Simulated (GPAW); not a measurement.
# LaN (P4/nmm) in GPAW: equation of state with r2SCAN

Aim: the equation of state of LaN with r2SCAN.

Everything below comes from runs of GPAW 26.7.0. Logs are shortened: lines on timing, memory, paths and dates and some standing lists are left out, and cuts for length are marked. The log counts tension as positive stress, the text compression.

### Step 1. The crystal as given

It takes space group P4/nmm (No. 129, tetragonal). The conventional cell has a = 4.458 Å, b = 4.458 Å, c = 3.756 Å, α = 90.00°, β = 90.00°, γ = 90.00°. La (site symmetry 4mm) has 4 N at 2.44 Å as nearest neighbours. Around N (site symmetry -4m2) lie 4 La at 2.44 Å.

The cell comes from a database or a generator and needn't be the stable form of this composition.

### Step 2. Equation of state, r2SCAN

File run.py:

```python
from ase import Atoms
from ase.eos import EquationOfState
from ase.io import Trajectory
from ase.units import GPa
from ase.parallel import parprint
from gpaw import GPAW, PW

atoms = Atoms(['La', 'La', 'N', 'N'],
              cell=[[4.458485, 0.0, 0.0],
                    [0.0, 4.458485, 0.0],
                    [0.0, 0.0, 3.756109]],
              scaled_positions=[[0.0, 0.5, 0.73851],
                                [0.5, 0.0, 0.26149],
                                [0.0, 0.0, 0.0],
                                [0.5, 0.5, 0.0]],
              pbc=True)

traj = Trajectory('eos.traj', 'w')
volumes, energies = [], []
for x in [0.94, 0.96, 0.98, 1.0, 1.02, 1.04, 1.06]:
    a = atoms.copy()
    a.set_cell(atoms.cell * x**(1 / 3), scale_atoms=True)
    calc = GPAW(mode=PW(800),
                xc='MGGA_X_R2SCAN+MGGA_C_R2SCAN',
                kpts={'size': (5, 5, 6), 'gamma': True},
                occupations={'name': 'fermi-dirac', 'width': 0.05},
                nbands=36,
                convergence={'density': 1e-05, 'energy': 1e-05},
                maxiter=150,
                txt=f'eos-{x:.2f}.txt')
    a.calc = calc
    energies.append(a.get_potential_energy(force_consistent=True))
    volumes.append(a.get_volume())
    p = -a.get_stress()[:3].mean() / GPa
    calc.write(f'eos-{x:.2f}.gpw')
    traj.write(a)
    parprint(f'{x:.2f} {volumes[-1]:10.4f} A^3 {energies[-1]:14.6f} eV {p:9.3f} GPa', flush=True)

v0, e0, B = EquationOfState(volumes, energies, eos='birchmurnaghan').fit()
parprint(f'V0 = {v0:.4f} A^3, E0 = {e0:.6f} eV, B0 = {B / GPa:.2f} GPa')
```

Potentials or basis: GPAW PAW data sets (gpaw-data 1.2.1), pw.

Started as:

```bash
> OMP_NUM_THREADS=1 mpirun -n 4 gpaw python run.py
```

What it wrote:

```text
__  _  _
 | _ |_)|_||  |
 |__||  | ||/\| - 26.7.0

Input parameters:
  mode=PW(ecut=800.0),
  convergence={'density': 1e-05, 'energy': 1e-05},
  kpts=MonkhorstPack(size=(5, 5, 6), gamma=True),
  maxiter=150,
  nbands=36,
  occupations=Occupations(name='fermi-dirac', width=0.05),
  xc=XC(name='MGGA_X_R2SCAN+MGGA_C_R2SCAN')

Diagonalizing LCAO Hamiltonian
Converting LCAO to pw mode
    .----------.
   /|          |
  / |          |
 *La|          |
 |  |          |
 |  .----------.
 | /          /
 |/   LaN    /
 N----------*

Atoms  # Å, Bohr magnetons
|   | symbol |        x |        y |        z |    initial magnetic moments |
|---|--------|----------|----------|----------|-----------------------------|
| 0 |     La | 0.000000 | 2.183735 | 2.717297 | ( 0.0000,  0.0000,  0.0000) |
| 1 |     La | 2.183735 | 0.000000 | 0.962135 | ( 0.0000,  0.0000,  0.0000) |
| 2 |      N | 0.000000 | 0.000000 | 0.000000 | ( 0.0000,  0.0000,  0.0000) |
| 3 |      N | 2.183735 | 2.183735 | 0.000000 | ( 0.0000,  0.0000,  0.0000) |

Unit cell  # Å
| periodic |        x |        y |        z |  lengths |    angles |
|----------|----------|----------|----------|----------|-----------|
|      yes | 4.367470 | 0.000000 | 0.000000 | 4.367470 | 90.000000 |
|      yes | 0.000000 | 4.367470 | 0.000000 | 4.367470 | 90.000000 |
|      yes | 0.000000 | 0.000000 | 3.679432 | 3.679432 | 90.000000 |

Number of symmetries: 8
Symmetry operations  # r_c * U_cc + t_c -> r_c
|   | kind |            matrix            |
|---|------|------------------------------|
| 0 |  E   |  1, 0, 0,  0, 1, 0,  0, 0, 1 |
| 1 |  σ   |  1, 0, 0,  0,-1, 0,  0, 0, 1 |
| 2 |  C2  |  0, 1, 0,  1, 0, 0,  0, 0,-1 |
| 3 |  S4  |  0, 1, 0, -1, 0, 0,  0, 0,-1 |
| 4 |  S4  |  0,-1, 0,  1, 0, 0,  0, 0,-1 |
| 5 |  C2  |  0,-1, 0, -1, 0, 0,  0, 0,-1 |
| 6 |  σ   | -1, 0, 0,  0, 1, 0,  0, 0, 1 |
| 7 |  C2  | -1, 0, 0,  0,-1, 0,  0, 0, 1 |

BZ-sampling:
  Number of BZ points: 150
  Number of IBZ points: 24

  Monkhorst-Pack size: [5, 5, 6]
  Monkhorst-Pack shift: [0.0, 0.0, 0.08333333333333333]

K-points  # in reciprocal-cell coordinates
|     |                                coordinates |     weight |
|-----|--------------------------------------------|------------|
|   0 | (  0.00000000,   0.00000000,   0.00000000) | 0.00666667 |
|   1 | (  0.00000000,   0.00000000,   0.16666667) | 0.01333333 |
|   2 | (  0.00000000,   0.00000000,   0.33333333) | 0.01333333 |
|   3 | (  0.00000000,   0.00000000,   0.50000000) | 0.00666667 |
|   4 | (  0.20000000,   0.00000000,   0.00000000) | 0.02666667 |
|   5 | (  0.20000000,   0.00000000,   0.16666667) | 0.05333333 |
|   6 | (  0.20000000,   0.00000000,   0.33333333) | 0.05333333 |
|   7 | (  0.20000000,   0.00000000,   0.50000000) | 0.02666667 |
|   8 | (  0.20000000,   0.20000000,   0.00000000) | 0.02666667 |
|   9 | (  0.20000000,   0.20000000,   0.16666667) | 0.05333333 |
| ... |                                            |            |
|  23 | (  0.40000000,   0.40000000,   0.50000000) | 0.02666667 |

Plane wave coefficients: 3638
Cutoff: 800.0 eV

Spin-components: 1 (collinear spins)
Bands:           36
Projectors:      26
Spin-degeneracy: 2
Datatype:        complex128

Parallelization:
  kpt:    4
  domain: 1
  band:   1

Density:
  Valence electrons: 32.0
  Components: 1
  Grid points: [30 30 25]
  Charge: 0.0  # |e|

Potential:
  Grid points: [30 30 25]

species:
  La:
    name:    Lanthanum
    Z:       57.0
    valence: 11
    core:    46
    charge:  0.0  # [|e|]
    compensation charges:
      type: gauss
      rc: 0.35  # [Å]
      lmax: 2
    cutoffs:
      filter: 1.17  # [Å]
      core: 2.19  # [Å]
    projectors
    | kind |    occ | energy [eV] | rcut [Å] |
    |------|--------|-------------|----------|
    |   5s |  2.000 |     -38.923 |    1.164 |
    |   6s |  2.000 |      -3.679 |    1.164 |
    |   5p |  6.000 |     -22.400 |    1.164 |
    |   6p |  0.000 |      -1.352 |    1.164 |
    |   5d |  1.000 |      -3.090 |    1.164 |
    |   4f |  0.000 |      -4.340 |    1.164 |
    |    d |        |      24.122 |    1.164 |
    |    f |        |      22.872 |    1.164 |

    Using partial waves for La as LCAO basis

  N:
    name:    Nitrogen
    Z:       7.0
    valence: 5
    core:    2
    charge:  0.0  # [|e|]
    compensation charges:
      type: gauss
      rc: 0.18  # [Å]
      lmax: 2
    cutoffs:
      filter: 1.11  # [Å]
      core: 0.96  # [Å]
    projectors
    | kind |    occ | energy [eV] | rcut [Å] |
    |------|--------|-------------|----------|
    |   2s |  2.000 |     -18.583 |    0.603 |
    |   2p |  3.000 |      -7.089 |    0.529 |
    |    s |        |       8.629 |    0.603 |
    |    p |        |      20.123 |    0.529 |
    |    d |        |       0.000 |    0.577 |

    Using partial waves for N as LCAO basis

Reference energy: -465189.688451  # eV

eigensolver:
  PPCG
  Converge bands: occupied
  niter=2

density mixing:
  MSR1-Mixer
  Pratt-step length: 0.05
  Maximum mixing coefficient: 0.75
  Old densities: 10
  SVD Regularization: 0.005
  Good broyden scale: 1.0
  Trust region scale: 1.0
  Backstep threshold: 4.0
  History deletion threshold: 6.0
  Fourier metric: weight=20.0, sigma=0.015

occupation numbers:
  Fermi-Dirac:
    width: 0.0500  # eV

poisson solver:
  ecut: 6400.0  # eV

xc functional:
  name: MGGA_X_R2SCAN+MGGA_C_R2SCAN with 2 nearest neighbor stencil

convergence criteria:
- Maximum integral of absolute [dens]ity change: 1e-05 electrons / valence electron
- Maximum [total energy] change in last 3 cyles: 1e-05 eV / valence electron
- Maximum integral of absolute [eigenst]ate change: 4e-08 eV^2 / valence electron
maximum number of iterations: 150

SCF iterations
|iter     | |      energy | eigst |  dens |
|---------|-|-------------|-------|-------|
|iter:   1| |  -79.591608 | -0.01 |       |
|iter:   2| |  -65.718746 | -1.08 | -0.78 |
|iter:   3| |  -64.351370 | +0.72 | -0.83 |
|iter:   4| |  -62.869694 | +0.15 | -1.02 |
|iter:   5| |  -62.873140 | -1.24 | -1.53 |
|iter:   6| |  -62.865638 | -2.46 | -2.04 |
|iter:   7| |  -62.866085 | -3.04 | -2.58 |
|iter:   8| |  -62.865820 | -3.86 | -2.87 |
|iter:   9| |  -62.865824c| -4.67 | -3.64 |
|iter:  10| |  -62.865824c| -6.45 | -4.23 |
|iter:  11| |  -62.865824c| -7.70c| -4.82 |
|iter:  12| |  -62.865824c| -8.39c| -5.54c|

Converged in 12 steps
Energy contributions relative to reference atoms: (reference = -465189.688451)

Energy contributions:
  Kinetic:          25.138112
  Coulomb:         -15.742046
  Zero:             -2.028903
  External:          0.000000
  Xc:              -70.232988
  Entropy:          -0.000000
  Spinorbit:         0.000000
  ----------------------------
  Free energy:     -62.865824
  Extrapolated:    -62.865824

dipole moment: (-38.706270, -38.706270, -18.316694)  # |e|*Ang

Fermi level: 12.043
Eigenvalues  # (at kpt = [0.000, 0.000, 0.000])
| band index |      eig [eV] | occ [0-2] |
|------------|---------------|-----------|
|          0 |       -21.209 |     2.000 |
|        ... |               |           |
|          8 |        -2.346 |     2.000 |
|          9 |        -1.053 |     2.000 |
|         10 |         7.824 |     2.000 |
|         11 |         9.684 |     2.000 |
|         12 |         9.779 |     2.000 |
|         13 |         9.779 |     2.000 |
[... 8 lines left out ...]
|         22 |        15.240 |     0.000 |
|         23 |        15.254 |     0.000 |
|        ... |               |           |
|         35 |        17.759 |     0.000 |

Gap: 1.974 eV
Transition (v -> c):
  (s=0, k=8, n=15, [0.20, 0.20, 0.00]) -> (s=0, k=0, n=16, [0.00, 0.00, 0.00])
Direct/indirect transitions are different
Direct gap: 2.304 eV
Transition at: (s=0, k=0, n=15, [0.00, 0.00, 0.00])

Stress tensor  # eV/Ang^3
|         x |         y |         z |
|-----------|-----------|-----------|
| -0.051057 |  0.000000 |  0.000000 |
|  0.000000 | -0.051057 |  0.000000 |
|  0.000000 |  0.000000 | -0.030159 |

# Writing to eos-0.94.gpw (mode='')
```

Wall time 6.9 min (4 MPI ranks of Arm Neoverse V1, shared host); peak memory 3.4 GiB.

What came out:

```yaml
Equilibrium_volume: "18.58 Å³/atom (rough: see the caveat)"
Bulk_modulus_at_fixed_shape_and_positions: 115 GPa (rough)
```

Energy against volume, from the lowest point:
| volume (Å³/atom) | energy (meV/atom) |
| --- | --- |
| 17.546 | 22.69 |
| 17.919 | 8.89 |
| 18.293 | 1.51 |
| 18.666 | 0.00 |
| 19.039 | 3.81 |
| 19.413 | 12.35 |
| 19.786 | 25.22 |

Caveat: one-centre terms of the f shell are cut off; the cell was scaled at fixed shape and fractional positions, which overstates the stiffness of a crystal with free parameters, most of all of layers and chains; the PAW data sets were made with another functional, which shifts forces and pressure a little.
